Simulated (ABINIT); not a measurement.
# SiO2 (P3_221) in ABINIT: reference runs

How does SiO2 come out in PBE? The cell is run as given.

Everything below comes from runs of ABINIT 10.8.3 (patched build). Logs are shortened: lines on timing, memory, paths and dates and some standing lists are left out, and cuts for length are marked. The log counts tension as positive stress, the text compression.

**1. Starting point**

The structure is trigonal, space group P3_221 (No. 154). The conventional cell has a = 4.917 Å, b = 4.917 Å, c = 5.432 Å, α = 90.00°, β = 90.00°, γ = 120.00°. Around Si (site symmetry 2) lie 4 O at 1.61 to 1.62 Å. O (site symmetry 1) has 2 Si at 1.61 to 1.62 Å as nearest neighbours.

The cell comes from a database or a generator and needn't be the stable form of this composition.

**2. Single point, PBE**

File run.abi:

```
# Pseudopotentials
pp_dirpath "./"
pseudos "Si.GGA_PBE-JTH.xml, O.GGA_PBE-JTH.xml"

# Structure
acell 3*1.0 Angstrom
rprim
     4.9165578074     0.0000000000     0.0000000000
    -2.4582789037     4.2578639604     0.0000000000
     0.0000000000     0.0000000000     5.4316252501
ntypat 2
znucl 14 8
natom 9
typat 1 1 1 2 2 2 2 2 2
xred
     0.4687982300     0.0000000000     0.6666666667
     0.5312017700     0.5312017700     0.0000000000
     0.0000000000     0.4687982300     0.3333333333
     0.7314397900     0.1445383600     0.4521804000
     0.8554616400     0.5869014300     0.1188470667
     0.4130985700     0.2685602100     0.7855137333
     0.2685602100     0.4130985700     0.2144862667
     0.5869014300     0.8554616400     0.8811529333
     0.1445383600     0.7314397900     0.5478196000

# Plane-wave basis
ecut 23.0
pawecutdg 45.0
pawxcdev 0
pawovlp 30

# k points
kptopt 1
ngkpt 6 6 5
nshiftk 1
shiftk 0.0 0.0 0.0

# Exchange and correlation
ixc 11

# Bands and occupations
nband 30
occopt 3
tsmear 0.05 eV

# SCF cycle
nstep 100
tolvrs 1.0e-9

# Output
iomode 3
prtwf 0
prtden 0
prteig 0
prtebands 0
```

Potentials or basis: JTH PAW PBE v2.0.

The run is started by

```sh
abinit run.abi > log 2>&1
```

run.abo:

```text
.Version 10.8.3 of ABINIT
 Symmetries : space group P3_2 2 1 (#154); Bravais hP (primitive hexag.)
================================================================================
 Values of the parameters that define the memory need of the present run
     intxc =       0    ionmov =       0      iscf =      17    lmnmax =       8
     lnmax =       4     mgfft =      48  mpssoang =       2    mqgrid =    3100
     natom =       9  nloc_mem =       2    nspden =       1   nspinor =       1
    nsppol =       1      nsym =       6    n1xccc =       1    ntypat =       2
    occopt =       3   xclevel =       2
       mpw =        4074          nfft =       97200          nkpt =          27
 PAW method is used; the additional fine FFT grid is defined by:
   mgfftf=        64    nfftf =    230400
================================================================================
================================================================================

--------------------------------------------------------------------------------
------------- Echo of variables that govern the present computation ------------
--------------------------------------------------------------------------------
 -outvars: echo values of preprocessed input variables --------
            acell      1.8897261259E+00  1.8897261259E+00  1.8897261259E+00 Bohr
              amu      2.80855000E+01  1.59994000E+01
             ecut      2.30000000E+01 Hartree
              ixc          11
         kptrlatt        6    0    0      0    6    0      0    0    5
          kptrlen      5.13214207E+01
            natom           9
            nband          30
            ngfft          45      45      48
          ngfftdg          60      60      64
             nkpt          27
            nstep         100
             nsym           6
           ntypat           2
           occopt           3
        pawecutdg      4.50000000E+01 Hartree
          pawovlp      3.0000000000E+01
         pawxcdev           0
           prtden           0
        prtebands           0
           prteig           0
            prtwf           0
            rprim      4.9165578074E+00  0.0000000000E+00  0.0000000000E+00
                      -2.4582789037E+00  4.2578639604E+00  0.0000000000E+00
                       0.0000000000E+00  0.0000000000E+00  5.4316252501E+00
          spgroup         154
           tolvrs      1.00000000E-09
           tsmear      1.83746611E-03 Hartree
            typat      1  1  1  2  2  2  2  2  2
           useylm           1
           xangst      2.3048735978E+00  3.1514524030E-16  3.6210835001E+00
                       1.3058421048E+00  2.2617848722E+00  0.0000000000E+00
                      -1.1524367989E+00  1.9960790882E+00  1.8105417500E+00
                       3.2408504090E+00  6.1542467394E-01  2.4560744782E+00
                       2.7631592012E+00  2.4989464471E+00  6.4553272821E-01
                       1.3708271009E+00  1.1434928394E+00  4.2666162283E+00
                       3.0488029745E-01  1.7589175133E+00  1.1650090218E+00
                       7.8257150530E-01  3.6424392865E+00  4.7860925219E+00
                      -1.0874518028E+00  3.1143711210E+00  2.9755507719E+00
            xcart      4.3555798547E+00  5.9553819406E-16  6.8428560942E+00
                       2.4676839417E+00  4.2741539641E+00  0.0000000000E+00
                      -2.1777899273E+00  3.7720428024E+00  3.4214280471E+00
                       6.1243196881E+00  1.1629840849E+00  4.6413081087E+00
                       5.2216141325E+00  4.7223243883E+00  1.2198800616E+00
                       2.5904877868E+00  2.1608882933E+00  8.0627361558E+00
                       5.7614026337E-01  3.3238723782E+00  2.2015479855E+00
                       1.4788458190E+00  6.8832126817E+00  9.0444040796E+00
                      -2.0549860823E+00  5.8853084732E+00  5.6229760325E+00
             xred      4.6879823000E-01  7.4014868308E-17  6.6666666667E-01
                       5.3120177000E-01  5.3120177000E-01  0.0000000000E+00
                      -2.0884072966E-18  4.6879823000E-01  3.3333333333E-01
                       7.3143979000E-01  1.4453836000E-01  4.5218040000E-01
                       8.5546164000E-01  5.8690143000E-01  1.1884706667E-01
                       4.1309857000E-01  2.6856021000E-01  7.8551373333E-01
                       2.6856021000E-01  4.1309857000E-01  2.1448626667E-01
                       5.8690143000E-01  8.5546164000E-01  8.8115293333E-01
                       1.4453836000E-01  7.3143979000E-01  5.4781960000E-01
            znucl       14.00000    8.00000

================================================================================

 chkinp: Checking input parameters for consistency.

================================================================================
== DATASET  1 ==================================================================

--- !DatasetInfo
iteration_state: {dtset: 1, }
dimensions: {natom: 9, nkpt: 27, mband: 30, nsppol: 1, nspinor: 1, nspden: 1, mpw: 4074, }
cutoff_energies: {ecut:  23.0, pawecutdg:  45.0, }
electrons: {nelect:   4.80000000E+01, charge:   0.00000000E+00, occopt:   3.00000000E+00, tsmear:   1.83746611E-03, }
meta: {optdriver: 0, ionmov: 0, optcell: 0, iscf: 17, paral_kgb: 0, }
...

 Exchange-correlation functional for the present dataset will be:
  GGA: Perdew-Burke-Ernzerhof functional - ixc=11
  J.P.Perdew, K.Burke, M.Ernzerhof, PRL 77, 3865 (1996)

 Real(R)+Recip(G) space primitive vectors, cartesian coordinates (Bohr,Bohr^-1):
[... 141 lines left out ...]
    3       0.003325153804     -0.006650307608      0.000000000000
    4      -0.013954298106      0.021529467091      0.015587391348
    5      -0.007575168986     -0.013954298106      0.015587391348
    6       0.021529467091     -0.007575168986      0.015587391348
    7      -0.007575168986      0.021529467091     -0.015587391348
    8      -0.013954298106     -0.007575168986     -0.015587391348
    9       0.021529467091     -0.013954298106     -0.015587391348

 cartesian coordinates (angstrom) at end:
    1      2.30487359780180     0.00000000000000     3.62108350006667
    2      1.30584210479910     2.26178487218369     0.00000000000000
    3     -1.15243679890090     1.99607908821631     1.81054175003333
    4      3.24085040900412     0.61542467393932     2.45607447824032
    5      2.76315920115285     2.49894644710422     0.64553272820698
    6      1.37082710094303     1.14349283935646     4.26661622827365
    7      0.30488029745285     1.75891751329578     1.16500902182635
    8      0.78257150530412     3.64243928646068     4.78609252189302
    9     -1.08745180275697     3.11437112104355     2.97555077185968

 cartesian forces (hartree/bohr) at end:
    1      0.00071578355570    -0.00000000000000    -0.00000000000000
    2     -0.00035789177785    -0.00061988674285    -0.00000000000000
    3     -0.00035789177785     0.00061988674285    -0.00000000000000
    4      0.00150192407696    -0.00180859584483    -0.00151860481779
    5      0.00081532790833     0.00220500232761    -0.00151860481779
    6     -0.00231725198529    -0.00039640648278    -0.00151860481779
    7      0.00081532790833    -0.00220500232761     0.00151860481779
    8      0.00150192407696     0.00180859584483     0.00151860481779
    9     -0.00231725198529     0.00039640648278     0.00151860481779
 frms,max,avg= 1.3407401E-03 2.3172520E-03   0.000E+00  0.000E+00  0.000E+00 h/b

 cartesian forces (eV/Angstrom) at end:
    1      0.03680707032469    -0.00000000000000    -0.00000000000000
    2     -0.01840353516234    -0.03187585793993    -0.00000000000000
    3     -0.01840353516234     0.03187585793993    -0.00000000000000
    4      0.07723204128196    -0.09300173763339    -0.07808979946323
    5      0.04192584674595     0.11338577855274    -0.07808979946323
    6     -0.11915788802791    -0.02038404091935    -0.07808979946323
    7      0.04192584674595    -0.11338577855274     0.07808979946323
    8      0.07723204128196     0.09300173763339     0.07808979946323
    9     -0.11915788802791     0.02038404091935     0.07808979946323
 frms,max,avg= 6.8943630E-02 1.1915789E-01   0.000E+00  0.000E+00  0.000E+00 e/A
 length scales=  1.889726125908  1.889726125908  1.889726125908 bohr
              =  1.000000000000  1.000000000000  1.000000000000 angstroms
 Fermi (or HOMO) energy (hartree) =   0.19126   Average Vxc (hartree)=  -0.33709
 Eigenvalues (hartree) for nkpt=  27  k points:
 kpt#   1, nband= 30, wtk=  0.00556, kpt=  0.0000  0.0000  0.0000 (reduced coord)
  -0.67616   -0.62057   -0.62057   -0.59653   -0.59559   -0.59559   -0.26560   -0.26560
  -0.16148   -0.16045   -0.15376   -0.15376   -0.06959   -0.06958   -0.06061   -0.05237
  -0.01634   -0.01634   -0.01535    0.00062    0.00062    0.01232    0.02607    0.02607
   0.25511    0.37854    0.37854    0.39510    0.39510    0.43914
      occupation numbers for kpt#   1
   2.00000    2.00000    2.00000    2.00000    2.00000    2.00000    2.00000    2.00000
   2.00000    2.00000    2.00000    2.00000    2.00000    2.00000    2.00000    2.00000
   2.00000    2.00000    2.00000    2.00000    2.00000    2.00000    2.00000    2.00000
   0.00000    0.00000    0.00000    0.00000    0.00000    0.00000
 prteigrs : prtvol=0 or 1, do not print more k-points.

--- !EnergyTerms
iteration_state     : {dtset: 1, }
comment             : Components of total free energy in Hartree
kinetic             :  5.18378552602019E+01
hartree             :  3.90873084301410E+01
xc                  : -2.52861413131994E+01
Ewald energy        : -6.94597892578399E+01
psp_core            :  2.61156057438704E+00
local_psp           : -1.19960121762287E+02
PAW spherical_terms :  1.18481889946404E+01
internal            : -1.09321139073956E+02
'-kT*entropy'       :  3.75883816424686E-15
total_energy        : -1.09321139073956E+02
total_energy_eV     : -2.97477974019203E+03
...

--- !EnergyTermsDC
iteration_state     : {dtset: 1, }
comment             : '"Double-counting" decomposition of free energy'
band_energy         : -1.02218162454243E+01
Ewald energy        : -6.94597892578399E+01
psp_core            :  2.61156057438704E+00
xc_dc               : -3.57159291073596E+01
PAW spherical_terms :  3.46483868942871E+00
internal            : -1.09321135346808E+02
'-kT*entropy'       :  3.75883816424686E-15
total_energy_dc     : -1.09321135346808E+02
total_energy_dc_eV  : -2.97477963877116E+03
...

--- !EnergyTermsWithPAWCore
iteration_state     : {dtset: 1, }
comment             : 'Components of total free energy, including PAW core contributions'
Total energy        : -1.32214125296266E+03
Total energy DC     : -1.32214124923551E+03
Total energy (eV)   : -3.59772963061122E+04
Total energy DC (eV): -3.59772962046914E+04
...

 Cartesian components of stress tensor (hartree/bohr^3)
  sigma(1 1)= -1.24118140E-04  sigma(3 2)=  0.00000000E+00
  sigma(2 2)= -1.24118140E-04  sigma(3 1)=  0.00000000E+00
  sigma(3 3)= -1.17410445E-04  sigma(2 1)=  0.00000000E+00

-Cartesian components of stress tensor (GPa)         [Pressure=  3.5859E+00 GPa]
- sigma(1 1)= -3.65168176E+00  sigma(3 2)=  0.00000000E+00
- sigma(2 2)= -3.65168176E+00  sigma(3 1)=  0.00000000E+00
- sigma(3 3)= -3.45433456E+00  sigma(2 1)=  0.00000000E+00

== END DATASET(S) ==============================================================
================================================================================

 -outvars: echo values of variables after computation  --------
            acell      1.8897261259E+00  1.8897261259E+00  1.8897261259E+00 Bohr
           etotal     -1.0932113535E+02
            fcart      7.1578355570E-04 -1.5896188244E-19 -4.8165810174E-20
                      -3.5789177785E-04 -6.1988674285E-04 -4.8186763222E-20
                      -3.5789177785E-04  6.1988674285E-04 -4.8186763222E-20
                       1.5019240770E-03 -1.8085958448E-03 -1.5186048178E-03
                       8.1532790833E-04  2.2050023276E-03 -1.5186048178E-03
                      -2.3172519853E-03 -3.9640648278E-04 -1.5186048178E-03
                       8.1532790833E-04 -2.2050023276E-03  1.5186048178E-03
                       1.5019240770E-03  1.8085958448E-03  1.5186048178E-03
                      -2.3172519853E-03  3.9640648278E-04  1.5186048178E-03
            rprim      4.9165578074E+00  0.0000000000E+00  0.0000000000E+00
                      -2.4582789037E+00  4.2578639604E+00  0.0000000000E+00
                       0.0000000000E+00  0.0000000000E+00  5.4316252501E+00
           strten     -1.2411814026E-04 -1.2411814029E-04 -1.1741044516E-04
                       0.0000000000E+00  0.0000000000E+00  0.0000000000E+00
           xangst      2.3048735978E+00  3.1514524030E-16  3.6210835001E+00
                       1.3058421048E+00  2.2617848722E+00  0.0000000000E+00
                      -1.1524367989E+00  1.9960790882E+00  1.8105417500E+00
                       3.2408504090E+00  6.1542467394E-01  2.4560744782E+00
                       2.7631592012E+00  2.4989464471E+00  6.4553272821E-01
                       1.3708271009E+00  1.1434928394E+00  4.2666162283E+00
                       3.0488029745E-01  1.7589175133E+00  1.1650090218E+00
                       7.8257150530E-01  3.6424392865E+00  4.7860925219E+00
                      -1.0874518028E+00  3.1143711210E+00  2.9755507719E+00
             xred      4.6879823000E-01  7.4014868308E-17  6.6666666667E-01
                       5.3120177000E-01  5.3120177000E-01  0.0000000000E+00
                      -2.0884072966E-18  4.6879823000E-01  3.3333333333E-01
                       7.3143979000E-01  1.4453836000E-01  4.5218040000E-01
                       8.5546164000E-01  5.8690143000E-01  1.1884706667E-01
                       4.1309857000E-01  2.6856021000E-01  7.8551373333E-01
                       2.6856021000E-01  4.1309857000E-01  2.1448626667E-01
                       5.8690143000E-01  8.5546164000E-01  8.8115293333E-01
                       1.4453836000E-01  7.3143979000E-01  5.4781960000E-01
 Calculation completed.
```

It took 2.7 min on 1 thread of AMD EPYC 7R13 (Zen 3), shared host; peak memory 0.22 GiB.

Results:

* Free energy: -2974.7796 eV
* Pressure: 3.6 GPa
* Largest force: 0.144 eV/Å
* Band gap on the k mesh: 5.93 eV, indirect (least direct gap 6.23 eV)

Forces on the atoms (eV/Å):
```
Si   0.037  0.000  0.000
Si  -0.018 -0.032  0.000
Si  -0.018  0.032  0.000
O    0.077 -0.093 -0.078
O    0.042  0.113 -0.078
O   -0.119 -0.020 -0.078
O    0.042 -0.113  0.078
O    0.077  0.093  0.078
O   -0.119  0.020  0.078
```

Stress tensor (GPa, compression positive):
```
3.65 0.00 0.00
0.00 3.65 0.00
0.00 0.00 3.45
```

Caveat: an odd mesh through Γ misses points on the zone boundary, where band edges often lie; the atomic spheres overlap. As with any semilocal functional, this PBE gap is likely too small.
